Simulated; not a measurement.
## Calculated field gradients at the nuclei for PbCN₂

The cell is a COD entry, ions relaxed with PBE at fixed cell.

```
CELL_PARAMETERS angstrom
5.55300 0.00000 0.00000
0.00000 11.73200 0.00000
0.00000 0.00000 3.86700
ATOMIC_POSITIONS crystal
Pb 0.11046 0.13751 0.97135
Pb 0.88954 0.86249 0.47135
Pb 0.38954 0.63751 0.47135
Pb 0.61046 0.36249 0.97135
C 0.61802 0.10315 0.47121
C 0.38198 0.89685 0.97121
C 0.88198 0.60315 0.97121
C 0.11802 0.39685 0.47121
N 0.41982 0.14860 0.47118
N 0.58018 0.85140 0.97118
N 0.08018 0.64860 0.97118
N 0.91982 0.35140 0.47118
N 0.82564 0.06251 0.47125
N 0.17436 0.93749 0.97125
N 0.67436 0.56251 0.97125
N 0.32564 0.43749 0.47125
```

Sites (sets of like atoms) are named by element and the number of their first atom in this list.

Computed with an electronic-structure code: DFT, PBE, plane waves and PAW, scalar-relativistic, 420 eV cutoff, Γ-centred 5×3×7 k-points, Fermi–Dirac smearing 0.02 eV.

V_zz is the principal component of the electric field gradient with the largest magnitude, η = (V_xx − V_yy)/V_zz and C_Q = eQV_zz/h. Directions are in the Cartesian axes of the cell vectors above, for the atom listed; none is given where the gradient is under 0.02 or η is above 0.95.

(1) Which values are expected at the nuclei?

## Answers

(1) 

| site | first atom | first shell | V_zz (10²¹ V/m²) | η | direction of V_zz (x, y, z) |
| --- | --- | --- | --- | --- | --- |
| Pb | 1 | 5 N at 2.37–2.65 Å | -19.74 | 0.14 | -0.20 0.98 0.00 |
| C | 5 | 2 N at 1.22–1.25 Å, angle 177°; also 1 Pb at 3.20 Å | -3.31 | 0.02 | 0.91 -0.40 0.00 |
| N9 | 9 | 1 C at 1.22 Å; also 4 Pb at 2.59–3.34 Å | -0.43 | 0.73 | -0.03 1.00 0.00 |
| N13 | 13 | 1 C at 1.25 Å; also 3 Pb at 2.37–2.65 Å | 1.61 | 0.30 | 0.86 -0.51 0.00 |

At Pb V_zz points along its shortest bond, to N (within 3°). At C V_zz points along the line of its two bonds (within 1°). At N13 V_zz points along its bond to C (within 8°).

Spin–orbit coupling is left out, which by the program's warning shifts gradients at and beside Pb by some per cent, and by up to a factor of two. The database entry as given showed forces above 3 eV/Å or a pressure above 30 GPa, though relaxing it moves no atom far.

The relaxation (7 steps) took 4.6 min of wall time (4.5 min of CPU time) and 0.78 GiB at its peak, on 1 thread of Intel Xeon Platinum 8259CL CPU @ 2.50GHz (Skylake/Cascade Lake) (x86_64; 48 cores open to the job, memory cap 3.0 GiB, no GPU), a shared host with a load of 1.3 a core.
